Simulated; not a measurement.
# Ba7BrClF12: Ba-137 nuclear quadrupole resonance

Cell: a computed structure from the Materials Project (it need not be an observed phase), taken as it stands.

Space group P-6 (No. 174); a = 10.8058, c = 4.2495 Å, γ = 120.00°.

```csv
site,Wyckoff,site symmetry,x,y,z
Ba1,3k,m..,0.9550,0.7299,0.5000
Ba4,1e,-6..,0.6667,0.3333,0.0000
Ba5,3j,m..,0.0768,0.4406,0.0000
Br,1a,-6..,0.0000,0.0000,0.0000
Cl,1d,-6..,0.3333,0.6667,0.5000
F10,3k,m..,0.7155,0.7701,0.5000
F13,3k,m..,0.8848,0.4507,0.5000
F16,3j,m..,0.0980,0.7010,0.0000
F19,3j,m..,0.7883,0.6078,0.0000
```

One atom of each set is listed.

Level of theory: DFT, r2SCAN, plane waves and PAW, scalar-relativistic, 500 eV cutoff, Γ-centred 3×3×6 k-points, Fermi–Dirac smearing 0.02 eV.

Ba-137: I = 3/2, Q = 236.0 mb (year-2017 value). Static lattice, zero field.

Question: At which frequencies do the Ba-137 NQR lines lie?

Answer: For I = 3/2 there is one line, ν = (|C_Q|/2)(1 + η²/3)^½.

```json
{"site": "Ba1", "atoms": "3", "V_zz (10²¹ V/m²)": "5.59", "C_Q (MHz)": "31.9", "η": "0.06", "line frequencies (MHz)": "16.0"}
{"site": "Ba4", "atoms": "1", "V_zz (10²¹ V/m²)": "9.03", "C_Q (MHz)": "51.5", "η": "0.00", "line frequencies (MHz)": "25.8"}
{"site": "Ba5", "atoms": "3", "V_zz (10²¹ V/m²)": "-5.19", "C_Q (MHz)": "-29.6", "η": "0.14", "line frequencies (MHz)": "14.8"}
```

Question: And for Ba-135 (I = 3/2, Q = 153.0 mb) on Ba4?

Answer: C_Q scales with Q to 33.4 MHz, with lines at 16.7 MHz.

An axis of threefold or higher order runs through Ba4, so V_zz lies along it and η is zero.

Without spin–orbit coupling (the program notes it for Ba) the gradients can shift by some per cent, and by up to a factor of two, as the program warns.

Timing: the run behind this (21 atoms in its input) took 2.5 min on one thread of Arm Neoverse V2. Command: `dft run input.yaml --threads 1 --pin off --max-ram 2560MiB --backend cpu --events-out ev --progress --plain --runs-dir out`. The host was shared, and the program was a development build.
